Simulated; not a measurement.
A (001) slab of SrAgAs (P6_3/mmc (No. 194)), 8 planes, outer planes Sr (top) and AgAs (bottom), with 12 atoms (Sr4Ag4As4) in a surface cell of A = 18.067 Å², as cut from the bulk:

```xyz
12
Lattice="4.5675 0.0000 0.0000 -2.2837 3.9555 0.0000 0.0000 0.0000 29.8121" Properties=species:S:1:pos:R:3 pbc="T T T"
Ag    2.2837    1.3185    7.5000
As    0.0000    2.6370    7.5000
Sr    0.0000    0.0000    9.6160
Ag    0.0000    2.6370   11.7320
As    2.2837    1.3185   11.7320
Sr    0.0000    0.0000   13.8480
Ag    2.2837    1.3185   15.9641
As    0.0000    2.6370   15.9641
Sr    0.0000    0.0000   18.0801
Ag    0.0000    2.6370   20.1961
As    2.2837    1.3185   20.1961
Sr    0.0000    0.0000   22.3121
```

All numbers below come from DFT PBE, scalar-relativistic, plane waves, PAW. Settings: cutoff 420 eV, Γ-centred mesh 9×9×1 on the computed 12-atom cell, Gaussian smearing of 0.10 eV; no spin polarisation. The cell repeats along c with a dipole correction in the vacuum.

Against the same 12 atoms in the bulk, the slab as cut lies 2.660 eV higher and the relaxed slab 2.390 eV higher.

Problem. Work out the surface energy before and after relaxation.

Solution. The slab has two faces, so γ = (E_slab − N·E_bulk)/(2A), the mean of both. As cut: 2.660/(2 × 18.067) = 0.0736 eV/Å², and 1 eV/Å² = 16.02 J/m², so γ = 1.18 J/m². Relaxed: 2.390/(2 × 18.067) = 0.0661 eV/Å² = 1.06 J/m². Relaxation recovers 10 % of the cost of cutting.

Problem. What is the ideal work of this cut, per area?

Solution. Griffith's ideal work is 2γ: 2.36 J/m² if the new faces stay rigid, 2.12 J/m² if they relax. One thickness was run, 8 planes, so γ can still shift with it.

Wall times, where recorded: PBE single point (2 runs, 6 to 12 atoms), 14 to 86 s each; PBE cell relaxation (6 atoms), 75 s; PBE relaxation (12 atoms), 8.5 min. They ran on one thread (processor not recorded). Each time covers all that its run computed. The program was a development build.
